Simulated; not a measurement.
Cu2O (Cuprite):

```
Cu O
1.0
     4.26000    0.00000    0.00000
     0.00000    4.26000    0.00000
     0.00000    0.00000    4.26000
Cu O
4 2
Direct
  0.75000 0.25000 0.75000
  0.75000 0.75000 0.25000
  0.25000 0.75000 0.75000
  0.25000 0.25000 0.25000
  0.50000 0.50000 0.50000
  0.00000 0.00000 0.00000
```

- Program: an electronic-structure code
- Task: single point
- Functional: PBE
- Potentials or basis: all-electron LAPW, scalar-relativistic
- Cutoff: 495 eV (chosen from the basis error)
- Basis error allowed: 0.001 eV/atom
- k mesh: 6 × 6 × 6
- Occupations: fermi-dirac, width 0.05 eV
- Spin: no spin polarisation

On this cell: pressure 3.2 GPa; largest force zero by symmetry; band gap on the k mesh 0.54 eV, direct.

The same run follows on a disturbed copy (atoms moved at random, drawn with an rms of 0.05 Å):

```
Cu O
1.0
     4.26000    0.00000    0.00000
     0.00000    4.26000    0.00000
     0.00000    0.00000    4.26000
Cu O
4 2
Direct
  0.74916 0.23844 0.74106
  0.74989 0.74585 0.23665
  0.24438 0.75453 0.75575
  0.25527 0.25484 0.24860
  0.49676 0.50802 0.50465
  0.99873 0.00252 0.99968
```

**Question.** What changes?

**Answer.** The energy moves by +5.6 meV/atom; pressure 3.3 GPa; largest force 0.575 eV/Å; band gap on the k mesh 0.54 eV, direct.

Forces on the atoms (eV/Å):
```
Cu  -0.273  0.400 -0.166
Cu  -0.316 -0.207  0.434
Cu   0.311 -0.250 -0.276
Cu  -0.158 -0.060 -0.044
O    0.294 -0.155 -0.159
O    0.142  0.272  0.211
```

Stress tensor (GPa, compression positive):
```
 3.27 -0.65 -0.74
-0.65  3.25  0.27
-0.74  0.27  3.24
```

A k mesh can miss the band edges.

Timing: of two timed runs behind this (PBE single point; inputs of 6 atoms), the shorter took 9.7 s of wall time and the longer 2 min, on 4 threads of Intel Xeon Platinum 8488C (Sapphire Rapids). Launch command: `dft run input.yaml --threads 4 --pin off --max-ram 12288MiB --backend cpu --events-out ev --progress --plain --runs-dir out`. The hosts were shared with other jobs. The program was a development build.
